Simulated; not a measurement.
Write the native input for the program that does the following.

| Property | Result |
| --- | --- |
| Task | single point |
| Functional | PBE |
| Potentials or basis | built-in PAW |
| Cutoff | 420 eV (not typed: the program's choice for these potentials) |
| k mesh | 8 × 8 × 8 |
| Occupations | gaussian, width 0.014 eV |
| Spin | no spin polarisation |

BaO:

```xyz
2
Lattice="0.0000 2.7500 2.7500 2.7500 0.0000 2.7500 2.7500 2.7500 0.0000" Properties=species:S:1:pos:R:3 pbc="T T T"
Ba    0.0000    0.0000    0.0000
O     2.7500    2.7500    2.7500
```

These files were run (other wordings do the same):

input.yaml

```yaml
crystal:
  lattice:
    - [0.0, 2.75, 2.75]
    - [2.75, 0.0, 2.75]
    - [2.75, 2.75, 0.0]
  atoms:
    - { symbol: Ba, position: [0.0, 0.0, 0.0] }
    - { symbol: O, position: [0.5, 0.5, 0.5] }
hamiltonian:
  xc: pbe
  pseudopotentials: { kind: paw }
kpoints:
  mp_grid: { grid: [8, 8, 8] }
scf:
  occupations: { method: gaussian, width: 0.014 }
output:
  forces: true
  stress: true
  eigenvalues: true
  write_density: true
  write_potential: true
  elf: true
  volumetric_format: npy
```

Potentials or basis: built-in PAW.

The run is started by

```sh
$ dft run input.yaml --threads 2 --pin off --max-ram 5632MiB --backend cpu --events-out ev --progress --plain --runs-dir out
```

It gave:

```json
{
  "Pressure": "3.0 GPa",
  "Band gap on the k mesh": "1.97 eV, direct"
}
```

Caveat: spin-orbit coupling is left out, which moves the levels of the heavy elements.

Wall time 0.51 s on 2 threads of Intel(R) Xeon(R) 6975P-C (Granite Rapids), with other jobs on the host, peak memory 0.36 GiB.
